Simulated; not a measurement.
**Fe: the effect of functional**

Crystal: Fe.

```
CELL_PARAMETERS angstrom
-1.44300 1.44300 1.44300
1.44300 -1.44300 1.44300
1.44300 1.44300 -1.44300
ATOMIC_POSITIONS crystal
Fe 0.00000 0.00000 0.00000
```

Alike in all runs:

* Program: an electronic-structure code
* Task: band structure
* Potentials or basis: all-electron LAPW, scalar-relativistic
* Cutoff: 303 eV (chosen from the basis error)
* Basis error allowed: 0.001 eV/atom
* k mesh: 13 × 13 × 13
* Occupations: fermi-dirac, width 0.05 eV
* Spin: collinear spin, ferromagnetic start
* Starting moments: [3.0] μB

```tsv
functional	pressure (GPa)	moment (μB)
PBEsol	-18.1	2.25
LDA	-26.1	2.20
r2SCAN	?	?
```

Q: What does the run with functional r2SCAN give?

A: Pressure -4.0 GPa; moment 2.65 μB.

Runs at the PBE level aren't shown here.

Wall-clock times: PBEsol band structure, 8.6 s; LDA band structure, 9.1 s; r2SCAN band structure, 14 s. They ran on 2 threads of AMD EPYC 7R13 (Zen 3). This isn't a like-for-like benchmark. The hosts were shared with other jobs. The program was a development build.
